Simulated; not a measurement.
Cell and atoms are relaxed with the symmetry kept. Start:

```cif
data_structure
_symmetry_space_group_name_H-M 'P 1'
_symmetry_Int_Tables_number 1
_cell_length_a 5.1200
_cell_length_b 5.1200
_cell_length_c 5.1200
_cell_angle_alpha 90.000
_cell_angle_beta 90.000
_cell_angle_gamma 90.000
_cell_volume 134.22
loop_
_atom_site_label
_atom_site_type_symbol
_atom_site_fract_x
_atom_site_fract_y
_atom_site_fract_z
_atom_site_occupancy
Sr1 Sr 0.00000 0.50000 0.50000 1
Sr2 Sr 0.50000 0.00000 0.50000 1
Sr3 Sr 0.50000 0.50000 0.00000 1
Sn1 Sn 0.00000 0.00000 0.00000 1
O1 O 0.50000 0.50000 0.50000 1
```

Computed with an electronic-structure code, DFT PBE, scalar-relativistic, plane waves, PAW.

Plane waves to 420 eV, a k mesh through Γ of 8×8×8 on the computed 5-atom cell and Gaussian smearing (0.10 eV); no spin polarisation.

Q: What does it relax to?

A: The volume increases by 0.85 Å³/atom to 27.70 Å³/atom, and the energy falls by 3.8 meV/atom. Final structure:
Space group Pm-3m (No. 221). a = 5.174 Å, b = 5.174 Å, c = 5.174 Å, α = 90.00°, β = 90.00°, γ = 90.00°
```
atom site symmetry x y z
  Sr    3c    4/mm.m  0.0000  0.5000  0.5000
  Sn    1a m-3m  0.0000  0.0000  0.0000
   O    1b m-3m  0.5000  0.5000  0.5000
```

Cost: 1 run of about 0.37 core-minutes, on Intel Xeon Platinum 8581C (Emerald Rapids) (shared hosts).